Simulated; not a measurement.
**Relativity along a family in space group F-43m**

All-electron LAPW with PBE. Each compound is solved scalar-relativistically and non-relativistic at one fixed cell (conventional cell and sites; prototypes and MP cells are computed structures that needn't be known phases). Gaps are the smallest over the k mesh and a high-symmetry path, and those under 0.4 eV may close elsewhere:

GeSe: a = 6.34 Å, b = 6.34 Å, c = 6.34 Å; Ge 4a (0.000 0.000 0.000), Se 4d (0.250 0.250 0.750); 10×10×10 mesh, smearing 0.08 eV, zincblende type, relaxed by us
BeSe: a = 5.18 Å, b = 5.18 Å, c = 5.18 Å; Be 4a (0.000 0.000 0.000), Se 4d (0.250 0.250 0.750); 14×14×14 mesh, smearing 0.05 eV, zincblende type, relaxed by us
CdSe: a = 6.14 Å, b = 6.14 Å, c = 6.14 Å; Cd 4a (0.000 0.000 0.000), Se 4d (0.250 0.250 0.750); 8×8×8 mesh, smearing 0.03 eV, MP-relaxed cell mp-2691
HgSe: a = 6.26 Å, b = 6.26 Å, c = 6.26 Å; Hg 4a (0.000 0.000 0.000), Se 4d (0.250 0.250 0.750); 11×11×11 mesh, smearing 0.03 eV, zincblende type, relaxed by us

| compound | largest Z | P scalar (GPa) | P non-relativistic less P scalar (GPa) | gap scalar (eV) | gap non-relativistic (eV) |
| --- | --- | --- | --- | --- | --- |
| GeSe | 34 | 0.0 | +0.44 | none | none |
| BeSe | 34 | 0.0 | ? | 2.67 | ? |
| CdSe | 48 | 1.3 | ? | 0.55 | 1.27 |
| HgSe | 80 | 0.0 | +4.50 | none | 0.87 |

(1) Fill in "gap non-relativistic (eV)" for the row "BeSe".

(2) What belongs in the row "BeSe", column "P non-relativistic less P scalar (GPa)"?

(3) What belongs in the row "CdSe", column "P non-relativistic less P scalar (GPa)"?

Answers

(1) 2.73.

(2) +0.34.

(3) +1.71.

Cost: 8 timed runs behind this (inputs of 2 atoms) needed 19 to 48 s of wall time each (median 29 s), on one thread of Arm Neoverse V1 (where recorded). Launch command of the longest: `dft run input.yaml --threads 1 --pin off --max-ram 2048MiB --backend cpu --events-out ev --progress --plain --runs-dir out`. Some hosts were shared, and the program was a development build.
